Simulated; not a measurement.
A crystal relaxed with r2SCAN+rVV10 in a plane-wave code has space group Pma2 (No. 28) and a = 8.290 Å, b = 4.041 Å, c = 3.991 Å.

```json
{"atom": "B", "site": "2c", "x": "0.7500", "y": "0.4704", "z": "0.4995"}
{"atom": "Xx", "site": "4d", "x": "0.4225", "y": "0.8666", "z": "0.9227"}
{"atom": "Xx", "site": "4d", "x": "0.4340", "y": "0.1592", "z": "0.2199"}
{"atom": "Xx", "site": "4d", "x": "0.8699", "y": "0.6040", "z": "0.6120"}
{"atom": "Xx", "site": "2c", "x": "0.7500", "y": "0.1773", "z": "0.5782"}
{"atom": "Xx", "site": "2c", "x": "0.7500", "y": "0.4888", "z": "0.1936"}
{"atom": "N", "site": "2a", "x": "0.5000", "y": "0.0000", "z": "0.0714"}
```

r2SCAN gives a direct gap of 6.14 eV at Y. HSE06 gives a direct gap of 6.96 eV at Y. Meshes: r2SCAN 4×6×6, HSE06 2×4×4. r2SCAN's ε∞ is 2.6 along x and y, 2.7 along z.

Question: Which element is Xx?
A. F
B. Cs
C. Cl
D. H

Answer: D. Xx is H: H8BN (Pma2) from a database of computed structures. Around B lie 4 H at 1.22–1.23 Å; around H lie 1 N at 1.03 Å; around H lie 1 B at 1.22 Å; around H lie 1 B at 1.23 Å; around N lie 4 H at 1.03 Å.

The values are computed, spin-unpolarised, and not measurements.

The meshes of the hybrids are coarse, so their gaps aren't converged to the digits shown.

For a response run the program warns that the ground state's bands aren't all converged, so ε∞ carries an extra error.

Time and hardware: 7 timed runs behind this (inputs of 20 atoms) took 3.5 to 38 s of wall time each (median 30 s), on one NVIDIA H100 GPU, with 2 threads of AMD EPYC 7R13 (Zen 3). Of these: r2SCAN single point, 3.5 s; HSE06 single point, 20 s; r2SCAN+rVV10 relaxation, 31 s. Each time covers all that its run computed. The hosts were shared with other jobs. The program was a development build.
